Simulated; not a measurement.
Zn₂In₂O₅: Field gradients at the nuclei

The cell is a Materials Project structure (computed, not necessarily an observed phase).

Space group P6_3mc (No. 186); a = 3.4807, c = 23.1975 Å, γ = 120.00°.

| site | Wyckoff | site symmetry | x | y | z |
| --- | --- | --- | --- | --- | --- |
| Zn1 | 2b | 3m. | 0.6667 | 0.3333 | 0.0569 |
| Zn3 | 2b | 3m. | 0.3333 | 0.6667 | 0.3179 |
| In5 | 2a | 3m. | 0.0000 | 0.0000 | 0.1871 |
| In7 | 2b | 3m. | 0.6667 | 0.3333 | 0.4389 |
| O9 | 2b | 3m. | 0.3333 | 0.6667 | 0.0347 |
| O11 | 2b | 3m. | 0.6667 | 0.3333 | 0.1432 |
| O13 | 2b | 3m. | 0.3333 | 0.6667 | 0.2327 |
| O15 | 2b | 3m. | 0.6667 | 0.3333 | 0.3438 |
| O17 | 2b | 3m. | 0.3333 | 0.6667 | 0.4429 |

One atom of each set is listed.

All values are calculated (DFT, PBE, plane waves and PAW, scalar-relativistic, 420 eV cutoff, Γ-centred 7×7×1 k-points, Fermi–Dirac smearing 0.02 eV), not measured.

C_Q = eQV_zz/h, which is 24.18 MHz for Q = 1 b and V_zz = 10²¹ V/m²; η = (V_xx − V_yy)/V_zz. ν_Q = 3|C_Q|/[2I(2I − 1)].

⁶⁷Zn: I = 5/2, Q = 122.0 mb; ¹¹⁵In: I = 9/2, Q = 772.0 mb; 17O: I = 5/2, Q = -25.58 mb. Q values from Pyykkö, Mol. Phys. 116, 1328 (2018).

```json
{"site": "Zn1", "atoms": "2", "first shell": "4 O at 2.00–2.07 Å; also 1 O at 2.64 Å", "C_Q (MHz)": "-2.05", "η": "0.00", "ν_Q (MHz)": "0.308"}
{"site": "Zn3", "atoms": "2", "first shell": "4 O at 1.98–2.10 Å; also 1 O at 2.90 Å", "C_Q (MHz)": "-6.16", "η": "0.00", "ν_Q (MHz)": "0.924"}
{"site": "In5", "atoms": "2", "first shell": "6 O at 2.25–2.27 Å", "C_Q (MHz)": "178", "η": "0.00", "ν_Q (MHz)": "7.41"}
{"site": "In7", "atoms": "2", "first shell": "5 O at 2.01–2.22 Å", "C_Q (MHz)": "25.7", "η": "0.00", "ν_Q (MHz)": "1.07"}
{"site": "O9", "atoms": "2", "first shell": "3 Zn at 2.07 Å, 1 In at 2.22 Å", "C_Q (MHz)": "0.815", "η": "0.00", "ν_Q (MHz)": "0.122"}
{"site": "O11", "atoms": "2", "first shell": "1 Zn at 2.00 Å, 3 In at 2.25 Å", "C_Q (MHz)": "0.216", "η": "0.00", "ν_Q (MHz)": "0.032"}
{"site": "O13", "atoms": "2", "first shell": "1 Zn at 1.98 Å, 3 In at 2.27 Å", "C_Q (MHz)": "-0.326", "η": "0.00", "ν_Q (MHz)": "0.049"}
{"site": "O15", "atoms": "2", "first shell": "3 Zn at 2.10 Å, 1 In at 2.21 Å", "C_Q (MHz)": "0.491", "η": "0.00", "ν_Q (MHz)": "0.074"}
{"site": "O17", "atoms": "2", "first shell": "3 In at 2.01 Å; also 2 Zn at 2.64–2.90 Å", "C_Q (MHz)": "5.05", "η": "0.00", "ν_Q (MHz)": "0.757"}
```

An axis of threefold or higher order runs through Zn1, Zn3, In5, In7, O9 and O11 and others, so V_zz lies along it and η is zero.

Without spin–orbit coupling (the program notes it for In) the gradients can shift by some per cent, and by up to a factor of two, as the program warns. With a gap of 0.6 eV on this mesh, small gradients can still move by 0.1 × 10²¹ V/m² or more as the k-mesh gets denser.

Run time: the run behind this (18 atoms in its input) took 36 s (wall time) on one thread of Arm Neoverse V1. Launch command: `dft run input.yaml --threads 1 --pin off --max-ram 2560MiB --backend cpu --events-out ev --progress --plain --runs-dir out`. The host was shared, so the time is rough. The program was a development build.
